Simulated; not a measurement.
Ge2Mo: the effect of functional

The system is Ge2Mo.

```xyz
3
Lattice="-1.6819 1.6819 4.1471 1.6819 -1.6819 4.1471 1.6819 1.6819 -4.1471" Properties=species:S:1:pos:R:3 pbc="T T T"
Mo    0.0000    0.0000    0.0000
Ge    0.0000    0.0000    2.8061
Ge    0.0000    0.0000    5.4880
```

The cell comes from a database or a generator and needn't be the stable form of this composition.

The cell isn't the ideal one: volume scaled by 1.04.

Alike in all runs:

- Program: an electronic-structure code
- Task: single point
- Potentials or basis: all-electron LAPW, scalar-relativistic
- Basis error allowed: 0.002 eV/atom
- k mesh: 11 × 11 × 11
- Occupations: fermi-dirac, width 0.05 eV
- Spin: no spin polarisation

Question: One run gave: pressure -6.5 GPa; largest force 0.12 eV/Å. Which functional did it use?
A. LDA
B. r2SCAN
C. PBEsol

Answer: B.

```csv
functional,cutoff,pressure (GPa),largest force (eV/Å)
LDA,231 eV (chosen from the basis error),-11.6,0.12
PBEsol,230 eV (chosen from the basis error),-8.4,0.05
r2SCAN,230 eV (chosen from the basis error),-6.5,0.12
```

Wall-clock times with 3 atoms in the input: PBEsol single point, 30 s on 2 threads of Arm Neoverse V2; LDA single point, 34 s on 2 threads of Arm Neoverse V1; r2SCAN single point, 38 s on 2 threads of Arm Neoverse V1. Each time covers all that its run computed. The hosts were shared, and the program was a development build.
